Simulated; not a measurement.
Runs of the program on CoPd. It takes space group R-3m (No. 166, trigonal). The conventional cell has a = 2.692 Å, b = 2.692 Å, c = 12.882 Å, α = 90.00°, β = 90.00°, γ = 120.00°. Pd (site symmetry -3m) has 6 Co at 2.65 Å and 6 Pd at 2.69 Å as nearest neighbours. Co (site symmetry -3m) has 6 Pd at 2.65 Å and 6 Co at 2.69 Å as nearest neighbours. The cell comes from a database or a generator and needn't be the stable form of this composition.

| potentials or basis | basis error allowed | pressure (GPa) | moment (μB) |
| --- | --- | --- | --- |
| all-electron PAW datasets made for the crystal | - | -10.1 | 2.19 |
| all-electron LAPW, inner shells corrected to Dirac's equation | 0.001 eV/atom | -10.1 | 2.19 |
| all-electron LAPW, non-relativistic | 0.001 eV/atom | -3.0 | (a) |
| all-electron LAPW, scalar-relativistic | 0.001 eV/atom | -10.1 | 2.19 |

Alike in all rows: task band structure; level PBEsol; spin collinear, ferromagnetic start; cell as given; k mesh 11 × 11 × 11; cutoff (eV) 280; smearing fermi-dirac 0.05 eV.

Problem. Estimate the missing entries.

Solution. (a) 2.14.

Caveats: relativity is left out, which matters for the heavier elements (some runs).

The runs don't all hold the same shells in valence.

Cost: 4 timed runs behind this (PBEsol band structure; inputs of 2 atoms) took 38 to 51 s of wall time each, on 2 threads of Arm Neoverse V2. Launch command: `dft run input.yaml --threads 2 --pin off --max-ram 6144MiB --backend cpu --events-out ev --progress --plain --runs-dir out`. The hosts were shared, and the program was a development build.
